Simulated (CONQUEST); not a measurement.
# ZrTiSe4 under changes of volume

One of the cells (23.127 Å³/atom); the others are scaled copies at fixed shape and fractional positions:

```
Zr Se Ti
1.0
     3.66900    0.00000    0.00000
     0.00000    6.10000    0.00000
     0.00000    0.00000    6.20000
Zr Se Ti
1 4 1
Cartesian
  1.8345 0.0000 3.1000
  1.8345 4.5750 5.1460
  1.8345 1.5250 1.0540
  0.0000 4.5750 2.0460
  0.0000 1.5250 4.1540
  0.0000 0.0000 0.0000
```

* Program: CONQUEST 1.3
* Functional: PBEsol
* Potentials or basis: PseudoDojo NC PBEsol, DZP, grid of 40 × 64 × 72 points
* k mesh: 7 × 5 × 5
* Occupations: fermi-dirac, width 0.05 eV
* Spin: no spin polarisation

```csv
volume (Å³/atom),energy over the lowest point (meV/atom),pressure (GPa),largest force (eV/Å)
21.739,57.13,9.5,2.018
22.202,33.25,7.0,1.713
22.664,16.31,4.7,1.484
23.127,5.69,2.8,1.291
23.589,0.39,1.0,1.131
24.052,0.00,-0.7,1.020
24.515,?,?,?
```

Q: What does the run at 24.515 Å³/atom give?

A: Energy over the lowest point 4.21 meV/atom; pressure -2.3 GPa; largest force 0.951 eV/Å.

Worked out: A Birch-Murnaghan fit of order 3 (a polynomial in V^(-2/3)) to the other rows has its minimum at 23.86 Å³/atom with B0 = V·E''(V) = 80 GPa and B' = 5.4 at fixed shape and positions, which overstates the stiffness. It gives 3.85 meV/atom at 24.515 Å³/atom, against the run's 4.21, and -dE/dV = -2.0 GPa, against -2.3.

Energies are extrapolated to zero smearing.

Caveats: this functional lacks dispersion, which binds the layers, so the pressure and a relaxed spacing across them are unreliable; the basis of atomic orbitals isn't converged, which shifts pressures, moduli and gaps; forces of over 1 eV/Å show positions far from the minimum, so gaps and moduli don't describe the material at rest (some runs).

Time and hardware: 7 timed runs behind this (PBEsol equation of state) took 3.3 to 3.9 min of wall time each (median 3.6 min), on one thread of Intel Xeon Platinum 8259CL (Skylake/Cascade Lake). Launch command: `OMP_NUM_THREADS=1 Conquest`. The hosts were shared with other jobs.
